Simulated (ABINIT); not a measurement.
AlAs:

```
CELL_PARAMETERS angstrom
0.00000 2.83040 2.83040
2.83040 0.00000 2.83040
2.83040 2.83040 0.00000
ATOMIC_POSITIONS crystal
As 0.75000 0.75000 0.75000
Al 0.00000 0.00000 0.00000
```

```yaml
Program: ABINIT 10.8.3 (patched build)
Task: single point
Functional: PBE
Potentials_or_basis: JTH PAW PBE v2.0
Cutoff: 408 eV
k_mesh: 8 × 8 × 8
Occupations: fermi-dirac, width 0.05 eV
Spin: no spin polarisation
```

On this cell: pressure 2.5 GPa; largest force zero by symmetry; band gap on the k mesh 1.44 eV, indirect (least direct gap 2.04 eV).

The same run follows on a disturbed copy (atoms moved at random, drawn with an rms of 0.05 Å):

```
As Al
1.0
     0.00000    2.83040    2.83040
     2.83040    0.00000    2.83040
     2.83040    2.83040    0.00000
As Al
1 1
Direct
  0.74729 0.75182 0.73766
  0.99711 0.98821 0.00603
```

Problem. What does the disturbed cell give?

Solution. The energy moves by +10.7 meV/atom; pressure 2.7 GPa; largest force 0.663 eV/Å; band gap on the k mesh 1.27 eV, indirect (least direct gap 1.88 eV).

Forces on the atoms (eV/Å):
```
As   0.184  0.503 -0.391
Al  -0.184 -0.503  0.391
```

Stress tensor (GPa, compression positive):
```
 2.73  1.22 -1.57
 1.22  2.62 -0.54
-1.57 -0.54  2.68
```

A k mesh can miss the band edges.

Timing: of two timed runs behind this (PBE single point; inputs of 2 atoms), the shorter took 28 s of wall time and the longer 2.9 min, on one thread of Intel Xeon Platinum 8259CL (Skylake/Cascade Lake). Launch command: `abinit run.abi > log 2>&1`. The hosts were shared with other jobs.
